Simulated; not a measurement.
EuPtGe₃

The computed numbers are results of PBE, scalar-relativistic (collinear spin) in a plane-wave PAW code at 420 eV, 10×10×10 k-mesh, Gaussian smearing of 0.05 eV; PAW files: the program's generated set soft_2.

```
CELL_PARAMETERS angstrom
-2.25673 2.25673 5.05649
2.25673 -2.25673 5.05649
2.25673 2.25673 -5.05649
ATOMIC_POSITIONS crystal
Eu 0.99825 0.99825 0.00000
Ge 0.40458 0.40458 0.00000
Ge 0.75751 0.25751 0.50000
Ge 0.25751 0.75751 0.50000
Pt 0.64792 0.64792 0.00000
```

The chain of runs began from a measured cell (COD), expanded in volume.

Magnetic state: ferromagnetic, site spin moments Eu 6.76 μB.

Path: Γ–X–P–N–Γ–M–S | S0–Γ | X–R | G–M, with Γ = (0.000, 0.000, 0.000), X = (0.000, 0.000, 0.500), P = (0.250, 0.250, 0.250), N = (0.000, 0.500, 0.000), M = (0.500, 0.500, -0.500), S = (0.300, 0.700, -0.300), S0 = (-0.300, 0.300, 0.300), R = (-0.100, 0.100, 0.500), G = (0.500, 0.500, -0.100) in reciprocal vectors of the calculation's cell.

Question: Is it a metal or an insulator, and if it has a gap, where are the band edges on this path?

Answer: A metal: bands cross the Fermi level.

Levels between -4 and 4 eV from the Fermi level at the path's named points:
| point | spin | below E_F (eV) | above E_F (eV) |
| --- | --- | --- | --- |
| Γ | up | -3.61 -3.31 -3.29 -2.01 -2.01 -0.59 -0.59 -0.34 -0.34 -0.32 -0.28 -0.27 | 0.51 0.51 0.64 0.79 3.05 3.79 3.89 3.89 |
| Γ | down | -3.61 -3.29 -3.22 -1.96 -1.96 | 0.19 0.19 0.87 1.05 3.73 3.77 3.77 3.96 |
| X | up | -3.79 -3.67 -3.50 -2.56 -2.46 -2.28 -0.37 -0.34 -0.33 -0.33 -0.32 -0.31 -0.29 | 2.02 2.93 3.41 3.56 3.64 |
| X | down | -3.75 -3.67 -3.40 -2.48 -2.33 -2.21 | 2.13 2.94 3.68 3.79 |
| P | up | -3.66 -3.66 -3.58 -2.47 -2.47 -2.23 -0.35 -0.35 -0.35 -0.32 -0.32 -0.32 -0.28 | 1.22 3.07 3.07 3.58 3.63 |
| P | down | -3.60 -3.60 -3.57 -2.37 -2.37 -2.14 | 1.36 3.15 3.15 |
| N | up | -3.68 -3.28 -2.17 -1.45 -0.82 -0.57 -0.34 -0.33 -0.32 -0.29 -0.27 | 0.12 0.30 1.09 1.65 1.91 3.07 3.76 |
| N | down | -3.66 -3.24 -2.09 -1.31 -0.38 | 0.01 1.20 1.84 2.34 3.51 |
| M | up | -3.59 -2.95 -2.95 -2.67 -0.84 -0.36 -0.35 -0.35 -0.32 -0.31 -0.24 -0.24 | 1.32 1.32 1.50 1.70 2.24 2.78 2.78 2.92 3.15 |
| M | down | -3.59 -2.88 -2.88 -2.64 -0.69 | 1.71 1.71 1.92 1.94 2.31 2.81 2.81 2.88 3.60 4.00 |
| S and S0 | up | -3.89 -2.50 -2.27 -1.75 -0.68 -0.44 -0.34 -0.33 -0.31 -0.28 -0.28 | 0.01 0.58 0.97 2.62 2.74 2.79 3.01 3.33 |
| S and S0 | down | -3.88 -2.42 -2.19 -1.62 -0.30 | 0.51 1.11 2.85 2.87 3.17 3.29 3.56 |
| R and G | up | -3.75 -3.33 -2.74 -2.16 -1.71 -0.36 -0.34 -0.33 -0.32 -0.31 -0.31 -0.28 | 1.82 2.54 3.02 3.35 3.76 |
| R and G | down | -4.00 -3.71 -3.27 -2.71 -2.03 -1.60 | 1.99 2.58 3.24 3.35 |

It ran for 3.7 min on 4 threads of Arm Neoverse V1, with other jobs on the host, peak memory 2.2 GiB.

Without a U the 4f levels of Eu lie too near the Fermi level, so their share of the states there, and what hangs on it, is overstated. No spin–orbit coupling, a notable omission for heavy elements. The run wasn't fully tested for a lower electronic state. Site moments are of spin, integrated over atomic spheres.
